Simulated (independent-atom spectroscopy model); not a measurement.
Simulated without chemical shifts from Dirac-Slater cross sections, dipole angular factors and TPP-2M paths; analyser transmission is flat. The TPP-2M gap parameter is set to 0, which shortens the paths if the solid is an insulator. Listed are full shells bound by more than 14 eV, with kinetic energy above 150 eV and area above 1 % of the strongest (a doublet is listed only if both partners pass the cuts on binding and kinetic energy, and then whole if its stronger partner passes 1 %); Auger lines and the 2s levels of N, O and F are left out, and shallow levels are bands in real solids. Conditions: photon energy 1486.7 eV, 45° between source and analyser; density 6.729 g/cm³.

**Question.** Which composition gives this spectrum?

| binding energy (eV) | relative intensity |
| --- | --- |
| 18.0 | 1.7 |
| 28.3 | 19.7 |
| 44.5 | 9.0 |
| 50.7 | 72.1 |
| 51.1 | 11.1 |
| 53.4 | 56.6 |
| 58.0 | 3.9 |
| 84.0 | 3.8 |
| 278.5 | 93.2 |
| 284.2 | 31.3 |
| 293.1 | 64.4 |
| 398.7 | 100.0 |
| 403.6 | 51.4 |
| 470.7 | 41.7 |
| 498.0 | 60.3 |
| 549.1 | 15.2 |
| 658.2 | 11.6 |

In this model the signal per atom, relative to the largest, is 0.0840 for the peak at 284.2, 0.357 for the peak at 398.7, 1.00 for the peak at 278.5.

A. Sc₂OsC
B. Sc₂Os₃C₂
C. Sc₂Os₃C₅
D. Sc₃OsC₄

**Answer.** D. Assignments: 18.0 C 2s, 28.3 Sc 3p, 44.5 Os 5p3/2, 50.7 Os 4f7/2, 51.1 Sc 3s, 53.4 Os 4f5/2, 58.0 Os 5p1/2, 84.0 Os 5s, 278.5 Os 4d5/2, 284.2 C 1s, 293.1 Os 4d3/2, 398.7 Sc 2p3/2, 403.6 Sc 2p1/2, 470.7 Os 4p3/2, 498.0 Sc 2s, 549.1 Os 4p1/2, 658.2 Os 4s. Intensity over signal per atom gives C 31.3/0.0840 ≈ 370, Sc 100.0/0.357 ≈ 280, Os 93.2/1.00 ≈ 93, in the ratio 4 : 3 : 1.
